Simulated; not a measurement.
## Elastic constants of ScBi (Fm-3m), step by step

```yaml
crystal:
  lattice:
    - [0.00000, 2.96998, 2.96998]
    - [2.96998, 0.00000, 2.96998]
    - [2.96998, 2.96998, 0.00000]
  atoms:
    - { symbol: Sc, position: [0.50000, 0.50000, 0.50000] }
    - { symbol: Bi, position: [0.00000, 0.00000, 0.00000] }
```

The conventional cell has a = 5.940 Å, b = 5.940 Å, c = 5.940 Å, α = 90.00°, β = 90.00°, γ = 90.00°. Sc (atom 1) is surrounded by 6 Bi at 2.97 Å. Bi (atom 2) is surrounded by 6 Sc at 2.97 Å.

Level of theory, where no other is named: PBEsol, all-electron LAPW, scalar-relativistic. k mesh 14×14×14, Fermi-Dirac smearing of 0.100 eV, basis error target 1 meV/atom. The cell was relaxed by PAW under this functional, which moved its volume by -4 % from the database entry's. The structure is one entry of a database and needn't be the stable phase.

The cell is cubic and carries a residual pressure of 0.01 GPa at this level. Each strain component that symmetry leaves independent is applied at ±0.003, the ions relax wherever a strain frees them, and the stress (tension positive, GPa) is read. Shears are engineering strains, γ = 2ε.

```json
{"strain": "xx", "size": "-0.003", "σxx": "-0.4644", "σyy": "-0.0766", "σzz": "-0.0766", "σyz": "0.0000", "σxz": "0.0000", "σxy": "0.0000"}
{"strain": "xx", "size": "+0.003", "σxx": "0.4289", "σyy": "0.0573", "σzz": "0.0573", "σyz": "0.0000", "σxz": "0.0000", "σxy": "0.0000"}
{"strain": "yz", "size": "-0.003", "σxx": "-0.0095", "σyy": "-0.0094", "σzz": "-0.0094", "σyz": "-0.0597", "σxz": "0.0000", "σxy": "0.0000"}
{"strain": "yz", "size": "+0.003", "σxx": "-0.0095", "σyy": "-0.0094", "σzz": "-0.0094", "σyz": "0.0597", "σxz": "0.0000", "σxy": "0.0000"}
```

A central difference gives one constant, for example C11 ≈ (0.4289 − (-0.4644))/(0.006) = 148.9 GPa; the program then imposes the crystal's symmetry on the whole matrix.

Task: What are the independent elastic constants?

Result: C11 = 148.9, C12 = 22.3, C44 = 19.9 GPa.

Task: Do they meet the Born conditions?

Result: C11 − C12 = 126.6, C11 + 2C12 = 193.5 and C44 = 19.9 GPa must all be positive, so the crystal is elastically stable; that says nothing yet of its phonons.

Task: What moduli does a random aggregate of grains have?

Result: B = (C11 + 2C12)/3 = 64.5 GPa. G_V = (C11 − C12 + 3C44)/5 = 37.3 and G_R = 5(C11 − C12)C44/(4C44 + 3(C11 − C12)) = 27.4, so G_H = 32.3 GPa. Then E = 9BG/(3B + G) = 83.1 GPa, ν = (3B − 2G)/(6B + 2G) = 0.285 and B/G = 2.00, on the ductile side of Pugh's 1.75 (a rule of thumb).

Task: With the density of 8.048 g/cm³, how fast does sound travel, and what Debye temperature follows?

Result: 

| direction | slow (m/s) | middle (m/s) | fast (m/s) |
| --- | --- | --- | --- |
| [100] | 1572 | 1572 | 4301 |
| [110] | 1572 | 2804 | 3620 |
| [111] | 2463 | 2463 | 3363 |

The mean of v⁻³ over directions and branches gives v_m = 2159 m/s and θ_D = (ħ/k_B) v_m (6π²n)^(1/3) = 216 K, n being atoms per volume. Young's modulus spans 54 to 143 GPa over directions, and the universal anisotropy index is 1.79.

Task: How far do the constants move if PAW replaces LAPW in the same cell?

Result: 

```json
{"constant": "C11", "LAPW (GPa)": "148.9", "PAW (GPa)": "148.8", "difference": "-0.1"}
{"constant": "C12", "LAPW (GPa)": "22.3", "PAW (GPa)": "22.3", "difference": "0.0"}
{"constant": "C44", "LAPW (GPa)": "19.9", "PAW (GPa)": "19.9", "difference": "0.0"}
```

Task: How do the constants change if the ions are clamped to the homogeneous strain?

Result: None moves by more than 0.3 GPa: by symmetry a homogeneous strain puts no force on these sites.

Caveats: responses of metals move with mesh and smearing; no spin-orbit coupling on heavy atoms; the frozen-core PAW files of the compared runs were fitted under PBE, their cores solved anew for this functional.

Timing: 3 timed runs behind this (PBEsol elastic-constant; inputs of 2 atoms) took 71 s to 7.5 min of wall time each, on one thread of Arm Neoverse V1. Launch command: `dft run input.yaml --threads 1 --pin off --max-ram 2560MiB --backend cpu --events-out ev --progress --plain --runs-dir out`. The hosts were shared, and the program was a development build.
